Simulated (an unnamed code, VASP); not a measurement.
# Cross-check of Hf16InSi15O64 between VASP and the unnamed code, part 2 of 2

Aim: how closely do two programs agree when they are given the same cell, functional and k mesh? The cell is taken from a series of runs on this material, whose earlier steps may have relaxed, scaled, displaced or heated it; both programs get it as it stands.

VASP 6.6.1 and the unnamed code.

So far. Step 3 (VASP: single point, PBEsol, pair 1): The run ends at a pressure of 2.41 GPa, with forces up to 0.24 eV/Å.

### Step 6. VASP: single point, PBEsol, pair 2

Level of this step: PBEsol, spin-polarised from a ferromagnetic start; plane waves and PAW (Hf_pv, Si, O, In_d) (VASP).

The same cell, functional, mesh and smearing now go to VASP, with its own data sets.

Input file INCAR:

```
SYSTEM = Hf16InSi15O64
PREC = Accurate
ENCUT = 520
EDIFF = 1E-06
NELM = 200
ISMEAR = -1
SIGMA = 0.01
LREAL = Auto
ALGO = Normal
GGA = PS
NBANDS = 376
ISPIN = 2
MAGMOM = -0 -0 -0 0 -0 0 -0 -0 -0 0 -0 -0 -0 -0 -0 0 -0 -0 -0 -0 -0 -0 -0 -0 -0 -0 -0 -0 -0 -0 -0 0.09 0 0 0.01 0.09 0.02 0.01 0 0 0 0 0.09 0 0 0 0.09 0 0 0 0.01 0 0 0 0 0.01 0.01 0.01 0.01 0 0.01 0.06 0 0.01 0 0 0 0 0 0 0.01 0 0 0 0 0.01 0.01 0.02 0 0 0.01 0.01 0 0.01 0.06 0.01 0 0.01 0 0 0 0 0 0 0.01 0.02
LASPH = .TRUE.
LMAXMIX = 4
LORBIT = 11
LWAVE = .FALSE.
LCHARG = .FALSE.
ISIF = 2
NUPDOWN = 1
GGA_COMPAT = .FALSE.
NCORE = 2
```

Input file POSCAR:

```
Hf16InSi15O64
1.0
   -6.5820231950      6.5820231950      5.9661339224
    6.5820231950     -6.5820231950      5.9661339224
    6.5820231950      6.5820231950     -5.9661339224
Hf Si O In
16 15 64 1
Direct
    0.0006900000      0.0006300000      0.0017750000
    0.3810350000      0.1289300000      0.2480950000
    0.9903300000      0.9902500000      0.5001200000
    0.3741500000      0.1210300000      0.7532500000
[... 1 atom line left out ...]
    0.3722100000      0.6232300000      0.2491000000
[... 1 atom line left out ...]
    0.3810700000      0.6331400000      0.7522700000
[... 1 atom line left out ...]
    0.8679800000      0.1210300000      0.2470800000
    0.4990550000      0.0006300000      0.5001400000
[... 3 atom lines left out ...]
    0.5080600000      0.5080300000      0.5001700000
    0.8743300000      0.6232300000      0.7512200000
    0.1256800000      0.3743200000      0.2514750000
    0.2503600000      0.2497400000      0.0001500000
[... 1 atom line left out ...]
    0.1253700000      0.8768300000      0.2516600000
[... 3 atom lines left out ...]
    0.6302300000      0.3762500000      0.2462200000
[... 1 atom line left out ...]
    0.6230450000      0.3743200000      0.7488400000
    0.7497900000      0.2497400000      0.4995800000
[... 4 atom lines left out ...]
    0.0280650000      0.1296650000      0.3983050000
    0.0368950000      0.3752800000      0.3456400000
    0.0368600000      0.1913700000      0.1616800000
    0.2521100000      0.1580800000      0.0911400000
    0.3664350000      0.2655900000      0.3993550000
    0.3093000000      0.4671300000      0.3422900000
    0.1218800000      0.4640600000      0.1579200000
    0.3407600000      0.4325700000      0.0923350000
[... 3 atom lines left out ...]
    0.2315600000      0.1296650000      0.6018000000
[... 1 atom line left out ...]
    0.3084600000      0.4623400000      0.8383400000
    0.1242000000      0.4623400000      0.6540800000
    0.3664950000      0.4673000000      0.6010050000
[... 1 atom line left out ...]
    0.0312950000      0.8727500000      0.3416550000
[... 3 atom lines left out ...]
    0.3084600000      0.9702200000      0.3462200000
    0.1242000000      0.9702200000      0.1619600000
    0.3399000000      0.9317400000      0.0920400000
[... 7 atom lines left out ...]
    0.3423050000      0.9327800000      0.5949350000
    0.5671400000      0.1580800000      0.4061700000
    0.5465200000      0.3873900000      0.3410700000
    0.5365100000      0.1919800000      0.1556700000
[... 6 atom lines left out ...]
    0.5298400000      0.3752800000      0.8385850000
    0.5298900000      0.1913700000      0.6547100000
[... 3 atom lines left out ...]
    0.6250400000      0.4671300000      0.6580300000
    0.8404350000      0.4325700000      0.5920100000
    0.5674900000      0.6617050000      0.4059100000
[... 6 atom lines left out ...]
    0.8380450000      0.9327800000      0.0906750000
[... 2 atom lines left out ...]
    0.5465300000      0.7056000000      0.6592700000
    0.7559950000      0.6617050000      0.5944150000
[... 4 atom lines left out ...]
    0.2479500000      0.2480000000      0.5002500000
```

Input file KPOINTS:

```
Automatic mesh
0
Gamma
1 1 1
0 0 0
```

Potentials, in the order of the species: Hf_pv, Si, O and In_d (PBE family, release 64).

On the command line:

```console
mpirun -np 8 vasp_gam
```

Numbers of over 12 decimals in the logs are rounded to 6 here.

Output:

```text
[banner, memory and clock lines left out]
running    8 mpi-ranks, on    1 nodes
[...]
[... a notice as in an earlier step ...]

 LDA part: xc-table for (Slater+PW92), standard interpolation
 POSCAR, INCAR and KPOINTS ok, starting setup
[...]
entering main loop
       N       E                     dE             d eps       ncg     rms          rms(c)
DAV:   1     0.675269928842E+04    0.67527E+04   -0.38344E+05  1504   0.175E+03
DAV:   2    -0.316643965374E+03   -0.70693E+04   -0.67710E+04  1840   0.473E+02
DAV:   3    -0.990863935303E+03   -0.67422E+03   -0.66342E+03  1712   0.153E+02
DAV:   4    -0.101756514369E+04   -0.26701E+02   -0.26513E+02  1896   0.339E+01
[...]
DAV:  18    -0.895849648132E+03    0.48771E-07   -0.71385E-05  1848   0.147E-02    0.310E-02
DAV:  19    -0.895849648627E+03   -0.49522E-06   -0.18236E-05  2128   0.710E-03    0.222E-02
DAV:  20    -0.895849647917E+03    0.70965E-06   -0.79769E-06  1288   0.437E-03
   1 F= -.89584965E+03 E0= -.89584434E+03  d E =-.106085E-01  mag=     1.0000
```

Parts of OUTCAR (step 6):

```text
  FREE ENERGIE OF THE ION-ELECTRON SYSTEM (eV)
  ---------------------------------------------------
  free  energy   TOTEN  =      -895.8496479174 eV

  energy  without entropy=     -895.8390394542  energy(sigma->0) =     -895.84434369

 magnetization (x)
# of ion       s       p       d       tot
------------------------------------------
    1       -0.000  -0.000  -0.001  -0.001
    2       -0.000  -0.001  -0.003  -0.004
    3       -0.001   0.000  -0.002  -0.003
    4       -0.000  -0.001   0.000  -0.001
    5       -0.000   0.002  -0.001   0.001
    6       -0.000   0.001   0.001   0.002
    7       -0.000  -0.000  -0.001  -0.001
    8       -0.000  -0.001  -0.003  -0.004
    9       -0.000   0.001  -0.001   0.000
   10       -0.000  -0.001   0.000  -0.001
   11       -0.000  -0.000  -0.001  -0.001
   12       -0.000  -0.000  -0.001  -0.001
   13       -0.000  -0.000  -0.001  -0.001
[...]
--------------------------------------------------
tot          0.002   0.853   0.005   0.860
```

The run ends at a pressure of 2.41 GPa, with forces up to 0.25 eV/Å.

### Step 7. Comparison

What differs besides the data sets and the points named for the pairs above, as far as they apply: the data sets hold 873 valence electrons in the unnamed code (on its default PAW (the set named soft_2) files) and 617 in VASP. Total energies have different zeros and are not compared.

Both answers:

```csv
quantity,unnamed code,VASP,difference
"total moment, fixed by the input (μB)",1.00,1.00,0.00
moment on O32 (μB),0.09,0.08,+0.01
moment on O43 (μB),0.09,0.08,+0.01
moment on O36 (μB),0.09,0.08,0.00
moment on O47 (μB),0.09,0.08,0.00
moment on O62 (μB),0.06,0.06,0.00
moment on O85 (μB),0.06,0.06,0.00
```

Forces on 8 of the 96 atoms, those with the largest forces and the largest differences (eV/Å; atoms numbered as in POSCAR):

| atom | unnamed code x, y, z | VASP x, y, z |
| --- | --- | --- |
| O33 | 0.001, 0.000, -0.004 | 0.177, -0.009, -0.160 |
| O34 | -0.001, 0.000, -0.004 | -0.176, -0.008, -0.161 |
| O65 | 0.002, 0.000, -0.004 | 0.189, 0.000, -0.160 |
| O67 | 0.000, 0.000, -0.002 | 0.000, 0.166, -0.171 |
| O72 | 0.000, -0.001, -0.001 | 0.000, -0.166, -0.171 |
| O73 | 0.001, 0.000, -0.004 | 0.177, 0.009, -0.160 |
| O74 | -0.001, 0.000, -0.004 | -0.176, 0.008, -0.161 |
| O90 | 0.002, 0.000, -0.001 | -0.184, 0.000, -0.156 |

The forces differ by 107 meV/Å r.m.s., where the r.m.s. force is 0.002 eV/Å in the unnamed code and 0.107 eV/Å in VASP: the atoms lie near their places of rest in the unnamed code, so a percentage would say little (all taken over all components). VASP's last cycles still show a density residual of 2e-03, so its state may not be settled.

### Step 8. What came out

| Item | Value |
| --- | --- |
| r.m.s. force difference (single point, PBEsol, pair 1) | 107 meV/Å |
| r.m.s. force difference (single point, PBEsol, pair 2) | 107 meV/Å |

The r.m.s. force difference is 107 meV/Å (single point, PBEsol, pair 2), beyond the 12 meV/Å picked in this series as the mark of a large difference. The data sets hold unlike numbers of valence electrons (873 in the unnamed code and 617 in VASP), so part of the differences may come from the potentials. What causes the difference of the single point, PBEsol, pair 1 pair stays open here. What causes the difference of the single point, PBEsol, pair 2 pair stays open here. How closely two codes agree says nothing of how well the functional describes the real material.

[Lines on the potential files, build, host, timing and source positions are cut from VASP's logs without a mark.]

[Logs are printed without paths, hosts, clocks, repeated set-up lines and the standing remarks that a program may print on its own settings, such as how far it seeks lower states.]

[Hosts, paths, dates, database ids (printed as entryN), source tags and the programs' standing remarks are cut or masked in the printed files.]

[VASP runs that did not converge can be left out without a line of their own.]
